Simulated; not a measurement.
LaSb₂: pressure and energy above given cell as volume ratio varies

All results are calculated. Plane-wave density functional theory, PAW datasets, Gaussian smearing 0.05 eV: equation of state, the given cell scaled in volume with shape and atoms relaxed at each volume.

The cell before it is scaled or strained (space group Cmce, No. 64):
```
CELL_PARAMETERS angstrom
3.17320 -3.11490 0.00000
3.17320 3.11490 0.00000
0.00000 0.00000 18.90820
ATOMIC_POSITIONS crystal
La 0.63490 0.36510 0.89010
La 0.36510 0.63490 0.10990
La 0.86510 0.13490 0.39010
La 0.13490 0.86510 0.60990
Sb 0.62920 0.37080 0.56120
Sb 0.37080 0.62920 0.43880
Sb 0.87080 0.12920 0.06120
Sb 0.12920 0.87080 0.93880
Sb 0.61960 0.88040 0.75000
Sb 0.88040 0.61960 0.25000
Sb 0.38040 0.11960 0.25000
Sb 0.11960 0.38040 0.75000
```

Settings of every row: paw set soft_2; functional r2SCAN; spin treatment none; moment partition spheres; spin axis none; wave cutoff 500 eV; k mesh 6x6x2; symmetry use detected.

Atom hubbard u: 0 on all atoms.

Limits: the cell comes from a prototype or a list of computed structures and needn't be the stable phase.

```
row  volume ratio  V (Å³/atom)  pressure (GPa)  energy above given cell (meV per atom)
  1          0.96       29.903           2.456                                    9.09
  2          0.98       30.526           1.148                                    2.13
  3             1       31.149          -0.042                                       0
  4          1.02       31.772               ?                                       ?
  5          1.04       32.395          -2.039                                    8.34
  6          1.07       33.329          -3.273                                   23.97
```

Question: what pressure and energy above given cell should row 4 give?

Worked fit of pressure. Take u = (V_r/V)^(2/3) − 1 with V_r = 31.149 Å³ an atom, which is twice the finite (Eulerian) strain; such expansions in the strain, on which the Birch-Murnaghan equation of state is built, carry the rest volume and the bulk modulus. The shown rows have u = 0.02759, 0.01356, 0, -0.02581, -0.0441. Least squares give pressure = −0.0366 + 83.83 × u + 237.38 × u² GPa; a straight line predicts inner rows, each left out in turn, worse (root mean square 0.14 against 0.0079 GPa). The rows lie off it by -0.001, 0.004, -0.005, 0.003, -0.001 (root mean square 0.0032 GPa). The pressure vanishes at u = 0.0004, or V = 31.13 Å³ an atom, and there the bulk modulus with shape and atoms relaxed is B = −V dP/dV = (2/3)(1 + u) dP/du = 56 GPa. The withheld row has u = -0.01312, so the fit gives −0.0366 + 83.83 × (-0.01312) + 237.38 × (-0.01312)² = -1.096 GPa.

The calculation gave -1.091 GPa. The fit lies 0.005 GPa (0.087 % of the column's range) below it; its largest miss of a shown row is 0.005 GPa.

Worked fit of energy above given cell. Take u = (V_r/V)^(2/3) − 1 with V_r = 31.149 Å³ an atom, which is twice the finite (Eulerian) strain; such expansions in the strain, on which the Birch-Murnaghan equation of state is built, carry the rest volume and the bulk modulus. The shown rows have u = 0.02759, 0.01356, 0, -0.02581, -0.0441. Least squares give energy above given cell = 0.014 − 7.25 × u + 12162.2 × u² meV per atom; a straight line predicts inner rows, each left out in turn, worse (root mean square 7.1 against 0.046 meV per atom). The rows lie off it by 0.02, -0.02, -0.01, 0.04, -0.02. Its lowest point lies at u = 0.0003, or V = 31.14 Å³ an atom, and the curvature there gives the bulk modulus with shape and atoms relaxed, B = (4/9)(1 + u)² E″(u)/V = 55.7 GPa. The withheld row has u = -0.01312, so the fit gives 0.014 − 7.25 × (-0.01312) + 12162.2 × (-0.01312)² = 2.20 meV per atom.

The calculation gave 2.22 meV per atom. The fit lies 0.02 meV per atom (0.083 % of the column's range) below it; its largest miss of a shown row is 0.04 meV per atom.

Wall time of the runs with 12 atoms in the input, where recorded: r2SCAN fixed-volume relaxation (5 runs), 4.2 to 4.9 min each; r2SCAN single point, 5.5 min. They ran on 4 threads of Arm Neoverse N1. Launch command: `dft run input.yaml --threads 4 --pin off --max-ram 8192MiB --backend cpu --events-out ev --progress --plain --runs-dir out`. The times give a sense of scale, and aren't a controlled comparison. The hosts were shared with other jobs. The program was a development build.
